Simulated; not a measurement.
Sr3Ta2ZnO9, one structure, two calculations

Cell: a Materials Project structure (computed, not necessarily an observed phase), taken as it stands.

Space group P-3m1 (No. 164); a = 5.7253, c = 7.0741 Å, γ = 120.00°.

```
site  Wyckoff  site symmetry       x       y       z
 Sr1       1a           -3m.  0.0000  0.0000  0.0000
 Sr2       2d            3m.  0.6667  0.3333  0.3378
  Ta       2d            3m.  0.6667  0.3333  0.8235
  Zn       1b           -3m.  0.0000  0.0000  0.5000
  O7       3e          .2/m.  0.5000  0.0000  0.0000
 O10       6i            .m.  0.8304  0.6607  0.6768
```

One atom of each set is listed.

First run. Method: Kohn–Sham DFT, PBE, plane waves and PAW, scalar-relativistic, 420 eV cutoff, Γ-centred 5×5×3 k-points, Fermi–Dirac smearing 0.02 eV.

```json
{"site": "Sr1", "V_zz (10²¹ V/m²)": "-1.22", "η": "0.00"}
{"site": "Sr2", "V_zz (10²¹ V/m²)": "0.99", "η": "0.00"}
{"site": "Ta", "V_zz (10²¹ V/m²)": "3.94", "η": "0.00"}
{"site": "Zn", "V_zz (10²¹ V/m²)": "-0.85", "η": "0.00"}
{"site": "O7", "V_zz (10²¹ V/m²)": "1.61", "η": "0.05"}
{"site": "O10", "V_zz (10²¹ V/m²)": "1.05", "η": "0.15"}
```

Second run. The same atoms and settings, except that the functional is r2SCAN and the cutoff is 500 eV.

(1) Given the first result, estimate the second.

Answers

(1) 

```json
{"site": "Sr1", "V_zz": "-1.29", "η": "0.00", "change of V_zz": "-0.07"}
{"site": "Sr2", "V_zz": "1.04", "η": "0.00", "change of V_zz": "+0.05"}
{"site": "Ta", "V_zz": "3.91", "η": "0.00", "change of V_zz": "-0.03"}
{"site": "Zn", "V_zz": "-0.86", "η": "0.00", "change of V_zz": "-0.01"}
{"site": "O7", "V_zz": "1.76", "η": "0.06", "change of V_zz": "+0.15"}
{"site": "O10", "V_zz": "1.07", "η": "0.13", "change of V_zz": "+0.02"}
```

The largest change of V_zz is on O7, from 1.61 to 1.76. In per cent, |V_zz| changes by +5 to +6 on Sr, -1 on Ta, +1 on Zn, +2 to +9 on O (all sites that start above 0.5).

Without spin–orbit coupling the gradients at and beside Ta can be off by some per cent, at some sites by more.
For the first run: With these PAW files V_zz is typically within 2 to 3 % of all-electron values, but misses above 10 % occur on Ta.
For the second run: At this cell the r2SCAN pressure is -5 GPa, so with r2SCAN the cell would shrink if it were relaxed. The entry's cell may itself be off. With these PAW files V_zz is typically within 2 to 3 % of all-electron values, but misses above 10 % occur on Ta, Zn.

Cost: of two timed runs behind this (inputs of 15 atoms), the shorter took 22 s of wall time and the longer 46 s, on one thread of Arm Neoverse V1. Launch command: `dft run input.yaml --threads 1 --pin off --max-ram 2560MiB --backend cpu --events-out ev --progress --plain --runs-dir out`. The hosts were shared, so the times are rough. The program was a development build.
